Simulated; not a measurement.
Free-standing chains of the atoms of ZrB, named by their start (strip: triangular double chain, ladder: square double chain); atoms and period are relaxed, and energies count from relaxed bulk ZrB (Fm-3m, 14.74 Å³/atom, gap on the mesh 0.00 eV).

These are results of an electronic-structure code, DFT PBE, scalar-relativistic, plane waves, PAW, not measurements.

Plane waves to 420 eV, a k mesh through Γ of 1×1×15 on the computed 2-atom cell and Gaussian smearing (0.05 eV); collinear spin from starting moments 1.5 0.5 μB.

Start (dimerised chain):

```yaml
crystal:
  lattice:
    - [9.00000, 0.00000, 0.00000]
    - [0.00000, 9.30000, 0.00000]
    - [0.00000, 0.00000, 4.41369]
  atoms:
    - { symbol: Zr, position: [0.50000, 0.50000, 0.00000] }
    - { symbol: B, position: [0.50000, 0.50000, 0.46500] }
```

Give the relaxed structure and its energy.

The free energy falls by 128 meV/atom.

```
excess energy (eV per host atom)                      : 3.655
period (Å)                                            : 4.163
gap on the mesh (eV)                                  : 0
highest filled level or Fermi level under vacuum (eV) : 3.68
size of the moment (μB per cell)                      : 0.73
```

Relaxed structure:
```
Zr B
1.0
     9.00000    0.00000    0.00000
     0.00000    9.30000    0.00000
     0.00000    0.00000    4.16250
Zr B
1 1
Cartesian
  4.5000 4.6500 -0.0728
  4.5000 4.6500 2.0084
```

Each run keeps its start's symmetry and one magnetic start, so lower states can exist.

Time: 37 s on 2 threads of Intel(R) Xeon(R) Platinum 8488C (Sapphire Rapids) (shared host), peak memory 0.59 GiB.